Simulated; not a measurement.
# GdCo3B2

Level of theory: DFT, PBE+U (U_eff = 6 eV on Gd 4f), scalar-relativistic, collinear spin; plane waves to 420 eV with PAW datasets, 4×4×6 k-mesh, Gaussian smearing of 0.05 eV; PAW files: the program's generated set soft_2.

```
CELL_PARAMETERS angstrom
5.03193 0.00000 0.00000
-2.51597 4.35778 0.00000
0.00000 0.00000 3.02039
ATOMIC_POSITIONS crystal
Gd 0.00000 0.00000 0.00000
Co 0.50000 0.00000 0.50000
Co 0.50000 0.50000 0.50000
Co 0.00000 0.50000 0.50000
B 0.33333 0.66667 0.00000
B 0.66667 0.33333 0.00000
```

The chain of runs began from a cell as deposited in COD, expanded in volume.

Starting moments (μB, in the order of the atoms): 7.76, -0.13, -0.13, -0.13, 0.0, 0.0.

The open shells were started in several ways at this geometry:
- carried from the relaxation
- from atoms, symmetry kept, no search for lower states
- from atoms, default search
- from atoms, wider search

(1) Do they end in different states?

Answer:

(1) No. All 4 end within 0.5 meV/atom, with a gap of zero (metallic), spin moments Gd 7.05; Co -0.08 μB and occupations Gd1 up: 1.00 1.00 1.00 1.00 1.00 1.00 1.00; Gd1 down: 0.00 0.01 0.01 0.01 0.01 0.01 0.01.

No spin–orbit coupling, a notable omission for heavy elements. Site moments are of spin, integrated over atomic spheres. The k-mesh is coarse, so small energy differences aren't converged.

Cost: 5 of the runs behind this (inputs of 6 atoms) took 3.1 to 38 s of wall time each (median 7.5 s), on 4 threads of Arm Neoverse V2. Launch command: `dft run input.yaml --threads 4 --pin off --max-ram 8192MiB --backend cpu --events-out ev --progress --plain --runs-dir out`. The hosts were shared, so the times are rough. The program was a development build.
